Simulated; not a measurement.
## FeCo: clamped-ion strain scan

Level of theory: DFT PBE, scalar-relativistic, plane waves, PAW. Cutoff 420 eV, Γ-centred 20×20×12 k-points, Gaussian smearing of 0.15 eV. Collinear spins, started from moments 3.0, 2.1 μB in atom order; the magnetic state may not be the lowest. Energies are free energies at this smearing, counted from the undisturbed cell; pressure is positive in compression.

Zero of the scan (as given, not relaxed at this level; it stands at 1.5 GPa, and it needn't be the usual structure):

```
CELL_PARAMETERS angstrom
1.41673 -2.00725 0.00000
1.41673 2.00725 0.00000
0.00000 0.00000 3.99452
ATOMIC_POSITIONS crystal
Fe 0.50000 0.50000 0.50000
Co 0.00000 0.00000 0.00000
```

The cell is strained by ε times the Voigt pattern (0, 1, 0, 0, 0, 0) (xx, yy, zz, yz, xz, xy; engineering shear) with fractional coordinates fixed. The cell is metallic on the mesh throughout.

```
      ε  ΔE (meV/atom)
-0.0600           59.9
-0.0300           17.0
 0.0000            0.0
 0.0150            0.3
 0.0450           16.1
 0.0600           30.4
```

Cost: 6 runs of about 16 core-minutes in all, on Intel Xeon Processor @ 2.50GHz (Skylake/Cascade Lake) (shared hosts).